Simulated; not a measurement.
A plane-wave DFT run (scalar-relativistic PAW potentials unless the input names others): input and command.

```yaml
crystal:
  lattice:
    - [2.863070691, 1.6529946342, 2.356300394]
    - [-2.863070691, 1.6529946342, 2.356300394]
    - [0.0, -3.3059892684, 2.356300394]
  atoms:
    - { symbol: Xx, position: [-0.0162651848, -0.0162651848, -0.0162651848] }
    - { symbol: Ti, position: [0.5191875227, 0.5191875227, 0.5191875227] }
    - { symbol: O, position: [0.4883938465, 0.4883938465, 0.9777702638] }
    - { symbol: O, position: [0.4883938465, 0.9777702638, 0.4883938465] }
    - { symbol: O, position: [0.9777702638, 0.4883938465, 0.4883938465] }
basis:
  ecutwfc: 420
kpoints:
  mp_grid: { grid: [6, 6, 6] }
hamiltonian:
  xc: pbe
scf:
  occupations: { method: gaussian, width: 0.05 }
  max_iter: 80
output:
  forces: true
  eigenvalues: true
  stress: true
```

```bash
dft run input.yaml --threads 1 --pin off --max-ram 2560MiB --backend cpu --events-out ev --progress --plain --runs-dir out
```

Task: What is wrong with this input?

Result: The program refuses it, because of an unknown element (crystal.atoms[0].symbol: "Ba" → "Xx"). With the sound run's settings it is accepted.

Abridged log:
```
Error: YAML parse error: error: line 7 column 17: `Xx` is not an element symbol (H … Og, case-exact)
 --> <input>:7:17
  |
5 |     - [0.0, -3.3059892684, 2.356300394]
6 |   atoms:
7 |     - { symbol: Xx, position: [-0.0162651848, -0.0162651848, -0.0162651848] }
  |                 ^ `Xx` is not an element symbol (H … Og, case-exact)
8 |     - { symbol: Ti, position: [0.5191875227, 0.5191875227, 0.5191875227] }
9 |     - { symbol: O, position: [0.4883938465, 0.4883938465, 0.9777702638] }
  |
```